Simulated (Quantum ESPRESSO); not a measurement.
**TiSi: equation of state with LDA**

TiSi:

```
Ti Si
1.0
     3.79895    0.00000    0.00000
     0.00000    1.80670    2.13948
     0.00000   -1.80670    2.13948
Ti Si
1 1
Direct
  0.00000 0.04484 0.04484
  0.50000 0.55666 0.55666
```

The cell comes from a database or a generator and needn't be the stable form of this composition.

```yaml
Program: Quantum ESPRESSO 7.5
Task: equation of state
Functional: LDA
Potentials_or_basis: GBRV 1.5 LDA
Cutoff: 612 eV
Density_cutoff: 4898 eV
k_mesh: 7 × 10 × 10
Occupations: fermi-dirac, width 0.05 eV
Spin: no spin polarisation
Form_of_the_LDA_correlation: PZ81
Mixing_beta: 0.5
Most_SCF_iterations: 120
SCF_threshold: 4e-10 Ry
```

```json
{
  "Equilibrium volume": "13.86 Å³/atom",
  "Bulk modulus at fixed shape and positions": "155 GPa",
  "Pressure derivative of the bulk modulus": "4.1"
}
```

Energy against volume, from the lowest point:
```tsv
volume (Å³/atom)	energy (meV/atom)
13.803	0.00
14.097	1.72
14.391	8.93
14.684	21.13
14.978	37.81
15.272	58.49
15.566	82.77
```

All runs of the series together: 77 s on 2 threads of Arm Neoverse V2 (shared host).

Caveat: the cell was scaled at fixed shape and fractional positions, which overstates the stiffness of a crystal with free parameters, most of all of layers and chains.
